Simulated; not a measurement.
CaNi2 under changes of volume

One of the cells (15.073 Å³/atom); the others are scaled copies at fixed shape and fractional positions:

```
Ni Ca
1.0
     0.00000    3.56266    3.56266
     3.56266    0.00000    3.56266
     3.56266    3.56266    0.00000
Ni Ca
4 2
Direct
  0.12500 0.12500 0.62500
  0.12500 0.62500 0.12500
  0.62500 0.12500 0.12500
  0.12500 0.12500 0.12500
  0.75000 0.75000 0.75000
  0.50000 0.50000 0.50000
```

The cell is a database's computed one.

```yaml
Program: an electronic-structure code
Functional: BLYP
Dispersion: D3(BJ)
Potentials_or_basis: built-in PAW
Cutoff: "420 eV (not typed: the program's choice for these potentials)"
k_mesh: 7 × 7 × 7
Occupations: fermi-dirac, width 0.05 eV
Spin: collinear spin, ferromagnetic start
Starting_moments: "[1.0, 1.0, 1.0, 1.0, 0.0, 0.0] μB"
```

```tsv
volume (Å³/atom)	energy over the lowest point (meV/atom)	pressure (GPa)
14.169	2.13	2.4
14.470	0.00	0.0
14.772	2.14	-2.1
15.073	8.09	-4.1
15.375	17.43	-5.8
15.676	29.78	-7.3
15.978	?	?
```

What does the run at 15.978 Å³/atom give?

Energy over the lowest point 44.81 meV/atom; pressure -8.6 GPa.

Worked out: A Birch-Murnaghan fit of order 3 (a polynomial in V^(-2/3)) to the other rows has its minimum at 14.46 Å³/atom with B0 = V·E''(V) = 109 GPa and B' = 4.6. It gives 44.86 meV/atom at 15.978 Å³/atom, against the run's 44.81, and -dE/dV = -8.7 GPa, against -8.6.

Energies are extrapolated to zero smearing.

Caveats: pairwise dispersion overbinds metals, which lowers pressure and volume; the PAW data sets come from PBE, with cores solved anew for the run's functional, which leaves a small shift of forces and pressure; the starting moments weren't kept.

Cost: 7 timed runs behind this (BLYP+D3(BJ) single point; inputs of 6 atoms) took 7.2 to 9 s of wall time each (median 7.9 s), on 2 threads of Intel Xeon 6975P-C (Granite Rapids). Launch command: `dft run input.yaml --threads 2 --pin off --max-ram 5120MiB --backend cpu --events-out ev --progress --plain --runs-dir out`. The hosts were shared, so the times are rough. The program was a development build.
